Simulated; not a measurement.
## Sr2CaTeO6 — field gradients at the nuclei

The cell is a computed structure from the Materials Project (it need not be an observed phase).

```
CELL_PARAMETERS angstrom
5.84813 0.00000 0.00000
0.00000 5.93687 0.00000
-5.81731 0.00000 8.30892
ATOMIC_POSITIONS crystal
Sr 0.74140 0.53875 0.25057
Sr 0.25860 0.03875 0.24943
Sr 0.74140 0.96125 0.75057
Sr 0.25860 0.46125 0.74943
Ca 0.00000 0.00000 0.50000
Ca 0.00000 0.50000 0.00000
Te 0.50000 0.00000 0.00000
Te 0.50000 0.50000 0.50000
O 0.80811 0.52653 0.72772
O 0.19189 0.02653 0.77228
O 0.19189 0.47347 0.27228
O 0.80811 0.97347 0.22772
O 0.64049 0.76676 0.45348
O 0.35951 0.26676 0.04652
O 0.35951 0.23324 0.54652
O 0.64049 0.73324 0.95348
O 0.72771 0.19154 0.96084
O 0.27229 0.69154 0.53916
O 0.27229 0.80846 0.03916
O 0.72771 0.30846 0.46084
```

Atom numbers follow the list; atoms alike are taken as one site, whose name carries the number of the first.

Method: Kohn–Sham DFT, r2SCAN, plane waves and PAW, scalar-relativistic, 500 eV cutoff, Γ-centred 4×4×3 k-points, Fermi–Dirac smearing 0.02 eV.

Conventions: |V_zz| ≥ |V_yy| ≥ |V_xx|, η = (V_xx − V_yy)/V_zz, C_Q = eQV_zz/h. Directions are in the Cartesian axes of the cell vectors above, for the atom listed; none is given where the gradient is under 0.02 or η is above 0.95.

| site | first atom | first shell | V_zz (10²¹ V/m²) | η | direction of V_zz (x, y, z) |
| --- | --- | --- | --- | --- | --- |
| Sr | 1 | 8 O at 2.54–2.95 Å; also 1 O at 3.37 Å | -4.51 | 0.24 | 0.74 0.67 -0.02 |
| Ca | 5 | 6 O at 2.31–2.33 Å | 0.43 | 0.72 | 0.62 0.70 -0.35 |
| Te | 7 | 6 O at 1.96 Å | -0.68 | 0.74 | -0.32 -0.63 0.71 |
| O9 | 9 | 1 Te at 1.96 Å, 1 Ca at 2.31 Å; also 2 Sr at 2.54–2.64 Å | 10.80 | 0.06 | 0.25 0.09 0.96 |
| O13 | 13 | 1 Te at 1.96 Å, 1 Ca at 2.33 Å; also 3 Sr at 2.56–2.95 Å | 10.76 | 0.15 | 0.56 0.80 -0.20 |
| O17 | 17 | 1 Te at 1.96 Å, 1 Ca at 2.31 Å; also 3 Sr at 2.57–2.93 Å | 10.64 | 0.14 | 0.80 0.57 -0.18 |

At O9, O13 and O17 V_zz points along the shorter of its two bonds, to Te (within 1°) in each case.

At this cell the principal stresses reach 5 GPa in size with r2SCAN, which can matter for small gradients. The largest force is 0.4 eV/Å, so the atoms aren't at the calculated equilibrium and relaxing them would move these values. Without spin–orbit coupling the gradients at and beside Te can be off by some per cent, at some sites by more.

Timing: the run behind this (20 atoms in its input) took 68 s of wall time on one thread of Intel Xeon Platinum 8488C (Sapphire Rapids). The command was `dft run input.yaml --threads 1 --pin off --max-ram 2560MiB --backend cpu --events-out ev --progress --plain --runs-dir out`. The host was shared with other jobs. The program was a development build.
